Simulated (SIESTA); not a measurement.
The system is MgSi.

```
Si Mg
1.0
     4.44475    0.00000    0.00000
     0.00000    3.61767    0.00000
    -1.83150    0.00000    4.79113
Si Mg
2 2
Cartesian
  2.3450 2.7133 4.0574
  0.2683 0.9044 0.7337
  0.2015 0.9044 3.4329
  2.4118 2.7133 1.3582
```

The cell comes from a database or a generator and needn't be the stable form of this composition.

* Program: SIESTA 5.4.2
* Task: single point
* Functional: PBEsol
* Potentials or basis: PseudoDojo 0.4 standard (PBEsol files)
* Basis: DZP (energy shift 0.003 Ry; two zetas on semicore shells)
* Grid cutoff: 800 Ry
* Energy shift: 0.003 Ry
* k mesh: 7 × 7 × 6
* Occupations: fermi-dirac, width 0.05 eV
* Spin: no spin polarisation

On this cell: pressure 0.8 GPa; largest force 0.081 eV/Å; band gap on the k mesh none (metal or under the smearing width).

The same run follows on a disturbed copy (atoms moved at random, drawn with an rms of 0.05 Å):

```
Si Mg
1.0
     4.44475    0.00000    0.00000
     0.00000    3.61767    0.00000
    -1.83150    0.00000    4.79113
Si Mg
2 2
Direct
  0.88188 0.75358 0.85299
  0.13554 0.25757 0.16041
  0.34768 0.25676 0.70816
  0.66596 0.74104 0.28473
```

Q: What changes?

A: The energy (extrapolated to zero smearing) moves by +5.2 meV/atom; pressure 0.8 GPa; largest force 0.441 eV/Å; band gap on the k mesh none (metal or under the smearing width).

Forces on the atoms (eV/Å):
```
Si   0.210  0.139 -0.044
Si  -0.062 -0.192 -0.392
Mg  -0.205 -0.044  0.321
Mg   0.056  0.094  0.118
```

Stress tensor (GPa, compression positive):
```
 0.93 -0.01 -0.71
-0.01 -0.10 -0.21
-0.71 -0.21  1.43
```

Caveats: the basis of atomic orbitals isn't converged, which shifts pressures, moduli and gaps.

Of two timed runs behind this (PBEsol single point; inputs of 4 atoms), the shorter needed 79 s of wall time and the longer 85 s, on one thread of Arm Neoverse V1. Launch command of the longer: `siesta MgSi.fdf > MgSi.out 2>&1`. The hosts were shared, so the times are rough.
